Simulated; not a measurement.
Level of theory: DFT PBE, scalar-relativistic, plane waves, PAW. All cells share a 420 eV cutoff and Γ-centred k meshes spaced at most about 0.3 Å⁻¹ (about 0.25 or finer for metals, 2π included). No spin polarisation.

All energies are static (0 K, no zero-point motion).

Two forms of BPd3 were relaxed alike.

1.

```xyz
4
Lattice="3.7709 0.0000 0.0000 0.0000 3.7709 0.0000 0.0000 0.0000 3.7709" Properties=species:S:1:pos:R:3 pbc="T T T"
B     0.0000    0.0000    0.0000
Pd    0.0000    1.8855    1.8855
Pd    1.8855    0.0000    1.8855
Pd    1.8855    1.8855    0.0000
```

2.

```xyz
16
Lattice="5.5167 0.0000 0.0000 0.0000 7.6971 0.0000 0.0000 0.0000 4.8886" Properties=species:S:1:pos:R:3 pbc="T T T"
B     4.8997    1.9243    2.1217
B     3.3753    5.7728    4.5660
B     2.1414    1.9243    0.3226
B     0.6169    5.7728    2.7669
Pd    0.2208    1.9243    4.1101
Pd    2.5375    5.7728    1.6658
Pd    2.9791    1.9243    3.2228
Pd    5.2959    5.7728    0.7785
Pd    0.9884    0.5556    1.5856
Pd    1.7699    7.1416    4.0299
Pd    3.7467    3.2930    0.8587
Pd    4.5283    4.4041    3.3030
Pd    4.5283    7.1416    3.3030
Pd    3.7467    0.5556    0.8587
Pd    1.7699    4.4041    4.0299
Pd    0.9884    3.2930    1.5856
```

**Question.** Which would you expect to be lower, and how large is the difference?

**Answer.** Cell 2 is lower, by 0.69 eV/atom. Cell 1 has the Cu3Au (L1_2) type, space group Pm-3m (No. 221), 13.4 Å³/atom and no gap on its mesh; cell 2 has space group Pnma (No. 62), 13.0 Å³/atom and no gap. Counting Pd atoms around B (those within 1.25 times the shortest such distance or 1.15 times the sum of covalent radii; the shortest distance is added where it is long for a bond), cell 1 has B 12 from 2.7 Å and cell 2 has B 6. The denser one is the lower, and pressure would at first widen the difference. In cell 1, around B lie 12 Pd at 2.67 Å; Pd has 4 B at 2.67 Å and 8 Pd at 2.67 Å. In cell 2, B has 6 Pd at 2.16–2.21 Å; around Pd on a site of symmetry m lie 2 B at 2.16–2.21 Å and 12 Pd at 2.84–2.97 Å; Pd on a site of symmetry 1 has 2 B at 2.18–2.19 Å, 11 Pd at 2.74–2.97 Å and 1 B at 2.77 Å. Origin: cell 1, invented; cell 2, reached from a cell as deposited in COD, among other starts.

Cells relaxed within their symmetry can be saddle points.
